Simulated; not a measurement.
# Nb2O5 (C2): band structure with revPBE

Aim: the band structure of Nb2O5 with revPBE.

Everything below comes from runs of the program. Logs are shortened: lines on timing, memory, paths and dates and some standing lists are left out, and cuts for length are marked.

### 1 The structure

The structure is monoclinic, space group C2 (No. 5). Conventional cell: a = 6.182 Å, b = 5.253 Å, c = 5.845 Å, α = 90.00°, β = 118.62°, γ = 90.00°. Around Nb (site symmetry 1) lie 5 O at 1.90 to 2.17 Å. O (site symmetry 1) is surrounded by 2 Nb at 1.94 to 2.07 Å. Around O (site symmetry 1) lie 2 Nb at 1.90 to 2.04 Å. Around O (site symmetry 2) lie 4 Nb at 2.17 to 2.41 Å and 2 O at 2.36 Å.

The cell comes from a database or a generator and needn't be the stable form of this composition.

### 2 Band structure, revPBE

input.yaml

```yaml
crystal:
  lattice:
    - [3.091102, -2.626306, 0.0]
    - [3.091102, 2.626306, 0.0]
    - [-2.800159, 0.0, 5.130743]
  atoms:
    - { symbol: Nb, position: [0.150302, 0.229092, 0.295059] }
    - { symbol: Nb, position: [0.770908, 0.849698, 0.704941] }
    - { symbol: O, position: [0.362684, 0.791066, 0.353734] }
    - { symbol: O, position: [0.762114, 0.88408, 0.036049] }
    - { symbol: O, position: [0.11592, 0.237886, 0.963951] }
    - { symbol: O, position: [0.208934, 0.637316, 0.646266] }
    - { symbol: O, position: [0.71714, 0.28286, 0.5] }
hamiltonian:
  xc: revpbe
  pseudopotentials: { kind: paw }
kpoints:
  mp_grid: { grid: [7, 7, 5] }
  band_path:
    path:
      - [[0.0, -0.5, 0.5], [0.0, 0.0, 0.0], [-0.5, 0.0, 0.0]]
      - [[-0.5, -0.5, 0.5], [0.0, 0.0, 0.0], [0.5, 0.0, -0.5]]
      - [[0.5, -0.5, 0.0], [0.0, 0.0, 0.0], [0.0, 0.0, -0.5]]
      - [[0.0, -0.5, 0.0], [0.0, 0.0, 0.0]]
    npoints: 10
scf:
  occupations: { method: fermi_dirac, width: 0.05 }
  n_extra_bands: 17
output:
  forces: true
  stress: true
  eigenvalues: true
  fatbands: false
```

Potentials or basis: built-in PAW.

Run with:

```bash
dft run input.yaml --threads 4 --pin off --max-ram 11264MiB --backend cpu --events-out ev --progress --plain --runs-dir out
```

Standard output:

```text
Warning: RAYON_NUM_THREADS=4 ignored (pool sized by the plan → 4); use --threads N
scf.n_extra_bands = 17 over 28 filled bands (N_el = 56.0): the run solves 45 bands
Engine: dft, aarch64-unknown-linux-gnu
Pseudopotentials: kind: paw
Pseudopotential: Nb, paw, valence charge 13, recommended cutoff 420 eV (normal), Nb.paw
Pseudopotential: O, paw, valence charge 6, recommended cutoff 420 eV (normal), O.paw
Functional definition: revPBE
  parameter kappa = 1.245
  parameter beta = 0.06672455060314922
  exchange = pbe_x(kappa = kappa, mu = beta*pi^2/3)
  correlation = pbe_c(beta = beta)
Crystal: 7 atoms, lattice volume = 83.305 Å³
Basis set: ecut = 420 eV, 1649 PW (Γ), exchange–correlation on 60×60×80 points (8 copies of the dense FFT grid, shifted against one another)
Bands: 45, of which v1, the nominal top of the filled ones, is band 28 counted from 1 (27 counted from 0)
Symmetry: 2 space group operations
Space group: C2 (ITA 5), of the structure as read, at distance tolerance 4.4e-5 Å
k-points: 72 of 245 (time reversal used)
Non-local potential: Nb, projectors of the file, l = 0: 3, l = 1: 2, l = 2: 2, l = 3: 1
Non-local potential: O, projectors of the file, l = 0: 2, l = 1: 2, l = 2: 1
PAW form: soft (Blöchl's): semilocal exchange-correlation on the pseudo side does not see the compensation charge
PAW frozen core: Nb, regenerated for the run's functional, and the local potential with it (the file was generated under x = pbe(κ = 0.804, μ = 0.2195149727645171), c = pbe(β = 0.06672455060314922))
PAW frozen core: O, regenerated for the run's functional, and the local potential with it (the file was generated under x = pbe(κ = 0.804, μ = 0.2195149727645171), c = pbe(β = 0.06672455060314922))
PAW one-centre angular grid: Nb, 590 points (default); XC on 64 Gauss nodes
PAW one-centre angular grid: O, 110 points (default); XC on 64 Gauss nodes
Initial density: superposition of atomic densities (neutral atoms: chi_scale 0, normalization atom), corrected by the library's trained network
Initial wavefunctions: pseudopotential atomic-orbital guess
Functional: x = revpbe(κ = 1.245, μ = 0.2195149727645171), c = pbe(β = 0.06672455060314922)
SCF iter   1: F=—  HF=-11961.567922 eV  |F-HF|=—  |Δ(HF+E_count)|=         —  Δρ=7.83e-3  dr2=2.59e-2  ethr=1.77e-3  ⟨swp⟩=6.0  Hψ=14069  notcnv=0  defer=271
preconditioner: auto → Resta (q_TF=auto, 2.554 Å⁻¹)  ε∞=4.2  [insulator: Δε(μ)=1.954 eV  Ē_g=14.438 eV  σ=0.050 eV  W_gap=1.00  n_scr=28 (ndim 8)  ℏωp=25.7 eV  f_vac=0.060  D(μ)=0.00/eV (n_scr^D=0)  ε∞_Penn≈4.2]
SCF iter   2: F=—  HF=-11961.569552 eV  |F-HF|=—  |Δ(HF+E_count)|=   1.63e-3  Δρ=4.16e-3  dr2=7.51e-3  ethr=4.62e-5  ⟨swp⟩=1.3  Hψ=3889  notcnv=0  defer=530
SCF iter   3: F=—  HF=-11961.571493 eV  |F-HF|=—  |Δ(HF+E_count)|=   1.94e-3  Δρ=2.37e-3  dr2=4.54e-3  ethr=1.34e-5  ⟨swp⟩=2.0  Hψ=3963  notcnv=0  defer=530
SCF iter   4: F=—  HF=-11961.571401 eV  |F-HF|=—  |Δ(HF+E_count)|=   9.17e-5  Δρ=4.24e-4  dr2=1.85e-4  ethr=8.10e-6  ⟨swp⟩=2.2  Hψ=3683  notcnv=0  defer=530
SCF iter   5: F=—  HF=-11961.571601 eV  |F-HF|=—  |Δ(HF+E_count)|=   2.00e-4  Δρ=3.66e-4  dr2=1.06e-4  ethr=3.30e-7  ⟨swp⟩=2.0  Hψ=4033  notcnv=0  defer=530
SCF iter   6: F=—  HF=-11961.571615 eV  |F-HF|=—  |Δ(HF+E_count)|=   1.36e-5  Δρ=1.30e-4  dr2=1.33e-5  ethr=1.89e-7  ⟨swp⟩=2.0  Hψ=3886  notcnv=0  defer=530
SCF iter   7: F=—  HF=-11961.571625 eV  |F-HF|=—  |Δ(HF+E_count)|=   9.89e-6  Δρ=3.70e-5  dr2=1.16e-6  ethr=2.37e-8  ⟨swp⟩=2.0  Hψ=3904  notcnv=0  defer=530
SCF iter   8: F=—  HF=-11961.571628 eV  |F-HF|=—  |Δ(HF+E_count)|=   2.83e-6  Δρ=3.71e-5  dr2=1.05e-6  ethr=2.07e-9  ⟨swp⟩=2.0  Hψ=4028  notcnv=0  defer=530
SCF iter   9: F=-11961.571628 eV  HF=-11961.571628 eV  |F-HF|=7.01e-8  |Δ(HF+E_count)|=   8.16e-8  Δρ=5.62e-6  dr2=2.35e-8  ethr=1.79e-10  ⟨swp⟩=10.2  Hψ=16691  notcnv=0
SCF 1 converged in 9 iterations: F = -11961.571628 eV  dr2 = 2.35e-8
NSCF: frozen V_eff on 74 k-points
SCF converged after 9 iterations
Free energy (F): -11961.571628 eV
Harris-Foulkes:  -11961.571628 eV  (|F-HF|=7.01e-8)
Internal energy: -11961.571628 eV  (E = F + TS)
E sigma→0 (E₀):  -11961.571628 eV
Fermi energy:    10.418170 eV
--- Per-component energies (eV) ---
  E_band       = -330.503674
  E_kinetic    = 1657.145686
  E_local      = -3689.206119  (includes V_loc(G=0)·N_el)
  E_nonlocal   = 465.680034
  E_hartree    = 1257.618892
  E_xc         = -720.299303
  E_vxc        = -895.060303  (∫ρ·V_xc dr)
  E_paw        = -6946.667793  (= ΣΔE_a)
  E_vpaw       = -384.313096  (= ΣTr[D̂ρ^β])
  E_aug_tail   = 0.012055  (compensation charges beyond the density's cutoff)
  E_ewald      = -3985.653928
  E_core_change = -0.201152  (= ΣΔE_core)
  E_smearing   = -0.000000  (= −TS)
  E_closure    = 0.000000  (closes the sum)
  Σ components = -11961.571628   (vs F -11961.571628, Δ=0.00e0)
--- Forces (eV/Å), atoms counted from 1 ---
  atom   1  Nb    -0.00591668    -0.31357051    -0.34560894
  atom   2  Nb     0.00591668    -0.31357051     0.34560894
  atom   3  O      0.24520522     0.26224252     0.15391269
  atom   4  O      0.50960814    -0.03616060    -0.30678632
  atom   5  O     -0.50960814    -0.03616060     0.30678632
  atom   6  O     -0.24520522     0.26224252    -0.15391269
  atom   7  O     -0.00000000     0.17492858     0.00000000
  max |Σ_I F_I| component: 4.86e-5 eV/Å
--- Stress (GPa, compression-positive) ---
       -1.379580      -0.000000      -0.307722
       -0.000000      -1.310039      -0.000000
       -0.307723      -0.000000      -4.411231
  P = ⅓ Tr σ = -2.3669 GPa (-23.669 kbar)
--- Band table (eV; the first three rows and the last of 72) ---
  k-point 0: bands = ["-46.0299", "-45.9784", "-22.4532", "-22.2293", "-22.0659", "-22.0654", "-21.9958", "-21.8644", "-9.1080", "-7.4447", "-7.3537", "-7.1262", "-7.0158", "3.8691", "4.1396", "4.5513", "4.9036", "5.8355", "5.8794", "6.1636", "6.6795", "6.7996", "7.1227", "7.5466", "7.8116", "8.0531", "8.4390", "9.4660", "12.4337", "12.5413", "12.8292", "13.3360", "13.5096", "14.2210", "14.7526", "15.2535", "15.4682", "15.7032", "16.9827", "21.6854", "22.5085", "22.6447", "23.6903", "24.6638", "25.4041"]
  k-point 1: bands = ["-46.0250", "-45.9833", "-22.4129", "-22.2341", "-22.1078", "-22.0325", "-21.9908", "-21.9003", "-8.9855", "-7.4749", "-7.3869", "-7.2548", "-6.9732", "3.8830", "4.2258", "4.4154", "5.1439", "5.4240", "6.0234", "6.2063", "6.5531", "6.7138", "7.3761", "7.6408", "7.8680", "8.0329", "8.5153", "9.3170", "12.2664", "12.5341", "13.1163", "13.4181", "13.5723", "14.0872", "14.7145", "15.2943", "15.3676", "15.8275", "17.0718", "20.5424", "22.2101", "23.2321", "23.8644", "24.6308", "25.6695"]
  k-point 2: bands = ["-46.0122", "-45.9962", "-22.3217", "-22.2375", "-22.1561", "-22.0384", "-21.9777", "-21.9538", "-8.7250", "-7.6541", "-7.4295", "-7.3888", "-6.9211", "3.9775", "4.2241", "4.4362", "5.0749", "5.2937", "5.8360", "6.2021", "6.6018", "7.0119", "7.5247", "7.7235", "7.7703", "8.2655", "8.5321", "8.9033", "12.5238", "12.6439", "12.9111", "13.4439", "13.6867", "14.1386", "14.6921", "15.1693", "15.1905", "16.1084", "17.6258", "19.0011", "21.5937", "23.6854", "23.9236", "24.9235", "25.0850"]
  k-point 71: bands = ["-46.0182", "-45.9850", "-22.3959", "-22.3034", "-22.1538", "-22.0815", "-21.9911", "-21.9283", "-7.9486", "-7.6052", "-7.5084", "-7.3440", "-7.0623", "4.0199", "4.1339", "4.6008", "4.8446", "5.2968", "5.7379", "6.3040", "6.4937", "6.9106", "7.4284", "7.6001", "7.8187", "8.3179", "8.9364", "9.0639", "11.6730", "11.9664", "12.2835", "13.0206", "13.6155", "14.4462", "14.5924", "15.0706", "15.3202", "15.5834", "19.6181", "20.7421", "21.4508", "22.8305", "23.1091", "23.8484", "25.1725"]
```

Run time: 13 s. Hardware: 4 threads of Arm Neoverse V1, shared host; peak memory 0.5 GiB.

Results:

- Free energy: -11961.5716 eV
- Pressure: -2.4 GPa
- Largest force: 0.596 eV/Å
- Band gap on the k mesh: 1.97 eV, indirect (least direct gap 2.45 eV)
- Band gap along the path: 1.92 eV, indirect (least direct gap 2.44 eV)

Forces in eV/Å, atoms in the order of the input:
```
Nb  -0.006 -0.314 -0.346
Nb   0.006 -0.314  0.346
O    0.245  0.262  0.154
O    0.510 -0.036 -0.307
O   -0.510 -0.036  0.307
O   -0.245  0.262 -0.154
O    0.000  0.175  0.000
```

Stress tensor (GPa, compression positive):
```
-1.38  0.00 -0.31
 0.00 -1.31  0.00
-0.31  0.00 -4.41
```

Levels at the corners of the path, in eV from the valence-band top:
| point | band 25 | band 26 | band 27 | band 28 | band 29 | band 30 | band 31 | band 32 |
| --- | --- | --- | --- | --- | --- | --- | --- | --- |
| X | -1.51 | -1.31 | -1.07 | -0.61 | 2.61 | 3.09 | 3.39 | 3.81 |
| Γ | -1.65 | -1.41 | -1.03 | 0.00 | 2.97 | 3.08 | 3.36 | 3.87 |
| Y | -1.61 | -0.86 | -0.76 | -0.66 | 1.92 | 2.90 | 3.38 | 3.91 |
| L | -1.72 | -1.15 | -0.55 | -0.31 | 2.14 | 2.53 | 2.90 | 3.45 |
| Γ | -1.65 | -1.41 | -1.03 | 0.00 | 2.97 | 3.08 | 3.36 | 3.87 |
| Z | -1.51 | -1.31 | -1.07 | -0.61 | 2.61 | 3.09 | 3.39 | 3.81 |
| N | -1.37 | -1.13 | -0.52 | -0.28 | 2.23 | 2.38 | 3.10 | 3.85 |
| Γ | -1.65 | -1.41 | -1.03 | 0.00 | 2.97 | 3.08 | 3.36 | 3.87 |
| M | -1.61 | -1.08 | -0.82 | -0.81 | 3.14 | 3.29 | 3.33 | 3.99 |
| R | -1.61 | -0.86 | -0.76 | -0.66 | 1.92 | 2.90 | 3.38 | 3.91 |
| Γ | -1.65 | -1.41 | -1.03 | 0.00 | 2.97 | 3.08 | 3.36 | 3.87 |

Caveat: the pressure holds a Pulay correction of +0.6 GPa for the finite cutoff; the PAW data sets come from PBE, with cores solved anew for the run's functional, which leaves a small shift of forces and pressure.
